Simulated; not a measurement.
MnGa26As27: course of a relaxation

Method: DFT LDA, scalar-relativistic, plane waves, PAW. (420 eV cutoff, 2×2×2 k-mesh, Gaussian smearing of 0.02 eV, collinear spin)

What was changed: Mn on a Ga site (Wyckoff letter a), charge -1, atoms relaxed at the host's cell.

In a supercell of 54 atoms the defect feels its periodic images.

Command:

```bash
dft run input.yaml --threads 8 --pin off --max-ram 20480MiB --backend cpu --events-out ev --progress --plain --runs-dir out
```

Input:

```yaml
crystal:
  lattice:
    - [-8.4050723877, -8.4050723877, 0.0]
    - [0.0, -8.4050723877, 8.4050723877]
    - [-8.4050723877, 0.0, 8.4050723877]
  atoms:
    - { symbol: Mn, position: [0.6652700944, 0.0042388873, -0.0013551286], spin: 4.0 }
    - { symbol: Ga, position: [0.3345523418, -0.0001714704, -0.0008130985] }
    - { symbol: Ga, position: [-0.0004765061, -0.000139097, -0.0007063183] }
    - { symbol: Ga, position: [0.6661558282, 0.3333631915, -0.0007412545] }
    - { symbol: Ga, position: [0.3345534562, 0.3332769124, -0.0007835633] }
    - { symbol: Ga, position: [2.97192e-05, 0.3336085541, -0.000416754] }
    - { symbol: Ga, position: [0.6662115867, 0.6681346064, -0.0007477219] }
    - { symbol: Ga, position: [0.3332479614, 0.666978494, -0.0002782425] }
    - { symbol: Ga, position: [-0.0003388615, 0.6680143588, -0.0006900615] }
    - { symbol: Ga, position: [0.666099675, -0.0002206623, 0.3328515004] }
    - { symbol: Ga, position: [0.334585967, -0.0002026606, 0.3327165071] }
    - { symbol: Ga, position: [3.91003e-05, 0.0002257496, 0.3329677436] }
    - { symbol: Ga, position: [0.6665704008, 0.3336710198, 0.3329874667] }
    - { symbol: Ga, position: [0.3334331701, 0.3335026721, 0.332904377] }
    - { symbol: Ga, position: [4.90952e-05, 0.3336181038, 0.3330080139] }
    - { symbol: Ga, position: [0.6661722419, 0.6680919294, 0.3328285238] }
    - { symbol: Ga, position: [0.3334246635, 0.6670778567, 0.3328872906] }
    - { symbol: Ga, position: [0.9998620216, 0.6670642732, 0.3329202734] }
    - { symbol: Ga, position: [0.666133649, -0.0001498593, 0.6674463372] }
    - { symbol: Ga, position: [0.3331977401, 0.0002668327, 0.6664182365] }
    - { symbol: Ga, position: [-0.0004297977, -0.0001056329, 0.6674956298] }
    - { symbol: Ga, position: [0.66614696, 0.3334271323, 0.6674476633] }
    - { symbol: Ga, position: [0.3334297921, 0.333521045, 0.6664163766] }
    - { symbol: Ga, position: [0.9998451041, 0.3335046908, 0.6664534408] }
    - { symbol: Ga, position: [0.6665830319, 0.6669453954, 0.6664174186] }
    - { symbol: Ga, position: [0.3332126818, 0.6669962653, 0.666374487] }
    - { symbol: Ga, position: [-0.0001477918, 0.66708461, 0.6664227034] }
    - { symbol: As, position: [0.9166651449, 0.2502874288, 0.2496469554] }
    - { symbol: As, position: [0.5834535705, 0.2500085405, 0.2494703713] }
    - { symbol: As, position: [0.2503634004, 0.2500176415, 0.2494313762] }
    - { symbol: As, position: [0.9164020406, 0.5839115663, 0.2495128334] }
    - { symbol: As, position: [0.5834433266, 0.5839687563, 0.2494576207] }
    - { symbol: As, position: [0.2499400337, 0.583599468, 0.2497670292] }
    - { symbol: As, position: [0.9163477793, 0.9170833277, 0.2495045373] }
    - { symbol: As, position: [0.5849697332, 0.9199400243, 0.2439906792] }
    - { symbol: As, position: [0.2503572164, 0.9170986785, 0.2494068974] }
    - { symbol: As, position: [0.9163818709, 0.2501010924, 0.5832906959] }
    - { symbol: As, position: [0.5834535486, 0.2500826402, 0.5832641966] }
    - { symbol: As, position: [0.2499365577, 0.2503258232, 0.583004287] }
    - { symbol: As, position: [0.9166389561, 0.583611327, 0.5830157033] }
    - { symbol: As, position: [0.5831842192, 0.583706521, 0.5830878026] }
    - { symbol: As, position: [0.2499366779, 0.5836236711, 0.5829780923] }
    - { symbol: As, position: [0.9163728887, 0.9171095753, 0.5832543198] }
    - { symbol: As, position: [0.5831722601, 0.9169080079, 0.5830919303] }
    - { symbol: As, position: [0.249916603, 0.9169608065, 0.5830287325] }
    - { symbol: As, position: [0.9163826509, 0.2500629666, 0.9164805844] }
    - { symbol: As, position: [0.5876593252, 0.2413340326, 0.9187614194] }
    - { symbol: As, position: [0.2503355694, 0.2500497998, 0.9164445078] }
    - { symbol: As, position: [0.9164260148, 0.5839055997, 0.9164462445] }
    - { symbol: As, position: [0.5832209128, 0.5836769387, 0.91638193] }
    - { symbol: As, position: [0.2500033426, 0.5836236627, 0.9163450091] }
    - { symbol: As, position: [0.9128983594, 0.9177206827, 0.9168851202] }
    - { symbol: As, position: [0.5820549366, 0.9227682788, 0.914534407] }
    - { symbol: As, position: [0.249889414, 0.916945213, 0.9163898705] }
  host:
    lattice:
      - [0.0, 2.8016907959, 2.8016907959]
      - [2.8016907959, 0.0, 2.8016907959]
      - [2.8016907959, 2.8016907959, 0.0]
    atoms:
      - { symbol: Ga, position: [0.0, 0.0, 0.0] }
      - { symbol: As, position: [0.75, 0.75, 0.75] }
total_charge: -1
basis:
  ecutwfc: 420
  xc_grid: 2
kpoints:
  mp_grid: { grid: [2, 2, 2], shift: [0.0, 0.0, 0.0] }
hamiltonian:
  xc: lda
scf:
  occupations: { method: gaussian, width: 0.02 }
output:
  forces: true
  stress: false
  eigenvalues: true
  populations: true
  charged_corrections:
    defect_position: [0.66666667, 0.0, 0.0]
    epsilon: [[15.8256, 0.0, 0.0], [0.0, 15.8256, 0.0], [0.0, 0.0, 15.8256]]
  write_density: true
  write_potential: true
  elf: true
  volumetric_format: npy
magnetization:
  spin_polarized: true
relax:
  adjacent_minimum: "off"
  f_tol: 0.025
  max_steps: 45
```

F is the free energy.

Steps:

| step | F − F(1) (eV) | largest force component (eV/Å) |
| --- | --- | --- |
| 1 | 0.0000 | 0.675 |
| 2 | -0.0842 | 0.233 |
| 3 | -0.0921 | 0.066 |
| 4 | -0.0946 | 0.009 |

Relaxed structure:

```yaml
crystal:
  lattice:
    - [-8.40507, -8.40507, 0.00000]
    - [0.00000, -8.40507, 8.40507]
    - [-8.40507, 0.00000, 8.40507]
  atoms:
    - { symbol: Mn, position: [0.66648, 0.00067, 0.99957] }
    - { symbol: Ga, position: [0.33633, 0.99866, 0.99788] }
    - { symbol: Ga, position: [0.00024, 0.99867, 0.99789] }
    - { symbol: Ga, position: [0.66490, 0.33416, 0.99787] }
    - { symbol: Ga, position: [0.33626, 0.33411, 0.99787] }
    - { symbol: Ga, position: [0.00020, 0.33389, 0.99886] }
    - { symbol: Ga, position: [0.66498, 0.67006, 0.99791] }
    - { symbol: Ga, position: [0.33357, 0.66731, 0.99880] }
    - { symbol: Ga, position: [0.00035, 0.66998, 0.99792] }
    - { symbol: Ga, position: [0.66492, 0.99867, 0.33330] }
    - { symbol: Ga, position: [0.33631, 0.99865, 0.33329] }
    - { symbol: Ga, position: [0.00019, 0.99969, 0.33310] }
    - { symbol: Ga, position: [0.66593, 0.33392, 0.33312] }
    - { symbol: Ga, position: [0.33379, 0.33321, 0.33241] }
    - { symbol: Ga, position: [0.00023, 0.33386, 0.33316] }
    - { symbol: Ga, position: [0.66498, 0.66996, 0.33332] }
    - { symbol: Ga, position: [0.33375, 0.66754, 0.33243] }
    - { symbol: Ga, position: [0.99948, 0.66751, 0.33244] }
    - { symbol: Ga, position: [0.66494, 0.99869, 0.66925] }
    - { symbol: Ga, position: [0.33351, 0.99955, 0.66655] }
    - { symbol: Ga, position: [0.00026, 0.99867, 0.66929] }
    - { symbol: Ga, position: [0.66493, 0.33412, 0.66918] }
    - { symbol: Ga, position: [0.33379, 0.33322, 0.66673] }
    - { symbol: Ga, position: [0.99944, 0.33320, 0.66674] }
    - { symbol: Ga, position: [0.66584, 0.66728, 0.66656] }
    - { symbol: Ga, position: [0.33353, 0.66731, 0.66651] }
    - { symbol: Ga, position: [0.99947, 0.66754, 0.66671] }
    - { symbol: As, position: [0.91663, 0.25038, 0.24955] }
    - { symbol: As, position: [0.58395, 0.24971, 0.24888] }
    - { symbol: As, position: [0.25067, 0.24968, 0.24889] }
    - { symbol: As, position: [0.91600, 0.58429, 0.24895] }
    - { symbol: As, position: [0.58395, 0.58432, 0.24895] }
    - { symbol: As, position: [0.25001, 0.58373, 0.24946] }
    - { symbol: As, position: [0.91596, 0.91768, 0.24893] }
    - { symbol: As, position: [0.58426, 0.91792, 0.24676] }
    - { symbol: As, position: [0.25059, 0.91770, 0.24892] }
    - { symbol: As, position: [0.91593, 0.24970, 0.58359] }
    - { symbol: As, position: [0.58394, 0.24971, 0.58357] }
    - { symbol: As, position: [0.24998, 0.25025, 0.58295] }
    - { symbol: As, position: [0.91650, 0.58373, 0.58297] }
    - { symbol: As, position: [0.58353, 0.58348, 0.58267] }
    - { symbol: As, position: [0.24999, 0.58374, 0.58295] }
    - { symbol: As, position: [0.91598, 0.91770, 0.58352] }
    - { symbol: As, position: [0.58351, 0.91727, 0.58271] }
    - { symbol: As, position: [0.24964, 0.91728, 0.58269] }
    - { symbol: As, position: [0.91591, 0.24970, 0.91690] }
    - { symbol: As, position: [0.58419, 0.24773, 0.91710] }
    - { symbol: As, position: [0.25065, 0.24969, 0.91689] }
    - { symbol: As, position: [0.91601, 0.58431, 0.91690] }
    - { symbol: As, position: [0.58354, 0.58352, 0.91653] }
    - { symbol: As, position: [0.24969, 0.58349, 0.91650] }
    - { symbol: As, position: [0.91370, 0.91793, 0.91723] }
    - { symbol: As, position: [0.58427, 0.91803, 0.91717] }
    - { symbol: As, position: [0.24966, 0.91728, 0.91653] }
```

The run converged. It took 21 min on 8 threads of Intel(R) Xeon(R) Processor @ 2.50GHz (Skylake/Cascade Lake), on a shared host, peak memory 15 GiB.